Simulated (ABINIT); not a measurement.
TlBr:

```
Tl Br
1.0
     3.98000    0.00000    0.00000
     0.00000    3.98000    0.00000
     0.00000    0.00000    3.98000
Tl Br
1 1
Direct
  0.00000 0.00000 0.00000
  0.50000 0.50000 0.50000
```

Base run:

* Program: ABINIT 10.8.3 (patched build)
* Functional: LDA
* Potentials or basis: JTH PAW LDA v2.0
* Cutoff: 463 eV
* k mesh: 6 × 6 × 6
* Occupations: fermi-dirac, width 0.05 eV
* Spin: no spin polarisation

Its results: band gap on the k mesh 1.67 eV, direct.

Problem. The run is repeated on the same cell with these changes: k mesh from 6 × 6 × 6 to 7 × 7 × 7. What comes out?

Solution. Band gap on the k mesh 2.13 eV, direct.

Caveats: spin-orbit coupling is left out, which as a rule narrows the gap of such compounds by several tenths of an eV; an odd mesh through Γ misses points on the zone boundary, where band edges often lie (some runs).

Wall times with 2 atoms in the input: LDA single point, 13 s; LDA band structure, 35 s. They ran on one thread of Arm Neoverse V1. The times give a sense of scale, and aren't a controlled comparison. The hosts were shared with other jobs, which can slow a run.
